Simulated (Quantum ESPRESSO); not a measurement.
Crystal: GdP.

```
Gd P
1.0
     0.00000    2.86994    2.86994
     2.86994    0.00000    2.86994
     2.86994    2.86994    0.00000
Gd P
1 1
Direct
  0.00000 0.00000 0.00000
  0.50000 0.50000 0.50000
```

The cell comes from a database or a generator and needn't be the stable form of this composition.

```yaml
Program: Quantum ESPRESSO 7.5
Task: single point
Functional: PBEsol
Potentials_or_basis: SSSP 1.3 efficiency PBE
Cutoff: 748 eV
Density_cutoff: 5987 eV
k_mesh: 8 × 8 × 8
Occupations: fermi-dirac, width 0.05 eV
Spin: collinear spin, ferromagnetic start
Starting_moments: "[7.0, 0.0] μB"
```

On this cell: pressure -3.4 GPa; largest force zero by symmetry; net moment 6.98 μB per cell; site moments Gd +6.93; P -0.08 μB; band gap on the k mesh none (metal or under the smearing width).

The same run follows on a disturbed copy (atoms moved at random, drawn with an rms of 0.05 Å):

```
CELL_PARAMETERS angstrom
0.00000 2.86994 2.86994
2.86994 0.00000 2.86994
2.86994 2.86994 0.00000
ATOMIC_POSITIONS crystal
Gd 0.01525 0.99141 0.99629
P 0.50387 0.48165 0.50204
```

**Question.** What does the disturbed cell give?

**Answer.** The energy (extrapolated to zero smearing) moves by +4.5 meV/atom; pressure -3.3 GPa; largest force 0.279 eV/Å; net moment 6.98 μB per cell; site moments Gd +6.92; P -0.07 μB; band gap on the k mesh none (metal or under the smearing width).

Forces on the atoms (eV/Å):
```
Gd  -0.050 -0.069 -0.266
P    0.050  0.069  0.266
```

Stress tensor (GPa, compression positive):
```
-3.38 -0.01 -0.02
-0.01 -3.37 -0.03
-0.02 -0.03 -3.04
```

Caveats: the potentials were made for another functional, which shifts forces and pressure; spin-orbit coupling is left out, which moves the levels of the heavy elements; a cell with one magnetic atom can't hold antiferromagnetic order, which such compounds often take; without U or exact exchange the f levels are misplaced, which can shift volumes.

Run times: of two timed runs behind this (PBEsol single point; inputs of 2 atoms), the shorter needed 53 s of wall time and the longer 3 min, on 2 MPI ranks of Intel Xeon 6975P-C (Granite Rapids). Launch command of the longer: `OMP_NUM_THREADS=1 mpirun -n 2 pw.x -nk 2 -in pw.in > pw.out`. The hosts were shared, so the times are rough.
